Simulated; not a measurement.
**CuCl2: relaxation of cell and atoms with PBEsol+U**

The system is CuCl2.

```
Cu Cl
1.0
    -2.25486    2.25486    6.85990
     2.25486   -2.25486    6.85990
     2.25486    2.25486   -6.85990
Cu Cl
1 2
Direct
  0.00000 0.00000 0.00000
  0.00000 0.50000 0.50000
  0.50000 0.00000 0.50000
```

Measurements of this composition are mostly on another form, of space group No. 12.

```json
{
 "Program": "unnamed code",
 "Task": "relaxation of cell and atoms",
 "Functional": "PBEsol",
 "Potentials or basis": "built-in PAW",
 "Cutoff": "420 eV (not typed: the program's choice for these potentials)",
 "k mesh": "8 × 8 × 8",
 "Occupations": "fermi-dirac, width 0.05 eV",
 "Spin": "no spin polarisation",
 "Hubbard terms": "Cu d U = 6 eV",
 "Hubbard projectors": "ortho-atomic (the default)",
 "Double counting": "fll (the default)"
}
```

The relaxed volume is 45.69 Å³/atom and the relaxed cell is a = 7.549 Å, b = 7.549 Å, c = 7.549 Å, α = 145.54°, β = 145.54°, γ = 49.53°. The space group after relaxing (to 0.05 Å) is I4/mmm (No. 139), the energy gained by relaxing is 1.9 meV/atom and the ionic steps are 4. The pressure after relaxing is 0.0 GPa. The band gap on the k mesh is none (metal or under the smearing width).

The path:
```tsv
step	energy change (eV)	largest force (eV/Å)	volume (Å³)
1	0.0000	0.0000	139.51
2	-0.0043	0.0000	138.41
3	-0.0061	0.0000	137.07
4	-0.0058	0.0000	137.07
```

Final structure:
```xyz
3
Lattice="-2.2359 2.2359 6.8544 2.2359 -2.2359 6.8544 2.2359 2.2359 -6.8544" Properties=species:S:1:pos:R:3 pbc="T T T"
Cu    0.0000    0.0000    0.0000
Cl    2.2359    0.0000    0.0000
Cl    0.0000    2.2359    0.0000
```

Levels at points of the mesh, in eV from the Fermi level:
```
              k point  band 13  band 14  band 15  band 16  band 17  band 18  band 19  band 20  band 21
   (0.00, 0.00, 0.00)    -2.66    -2.28    -0.87    -0.58    -0.58     3.58     6.06     8.26     9.00
  (0.00, 0.00, -0.50)    -1.68    -0.75    -0.75     0.33     1.89     5.55     8.52     8.52     8.81
  (0.00, -0.50, 0.00)    -1.63    -1.62    -1.08    -0.79    -0.77     6.75     6.93     8.32     8.45
(-0.50, -0.50, -0.50)    -2.66    -2.29    -0.87    -0.58    -0.58     3.66     6.42     7.46     9.78
```

Eigenvalues of the final occupation matrices:
```
  site  spin  trace               eigenvalues
site 1     1   4.85  0.87 0.99 1.00 1.00 1.00
```

Wall time 51 s on 2 threads of Intel(R) Xeon(R) Processor @ 2.50GHz (Skylake/Cascade Lake), on a shared host, peak memory 0.6 GiB.

Caveat: the plane-wave basis is chosen anew once the cell has moved, so the energies of steps on either side of that aren't comparable; an odd number of electrons without spin polarisation forces a metal; a magnetic or distorted state may lie lower; the run has no spin polarisation; U without spin polarisation on a metal has little footing; the PAW data sets come from PBE, with cores solved anew for the run's functional, which leaves a small shift of forces and pressure.
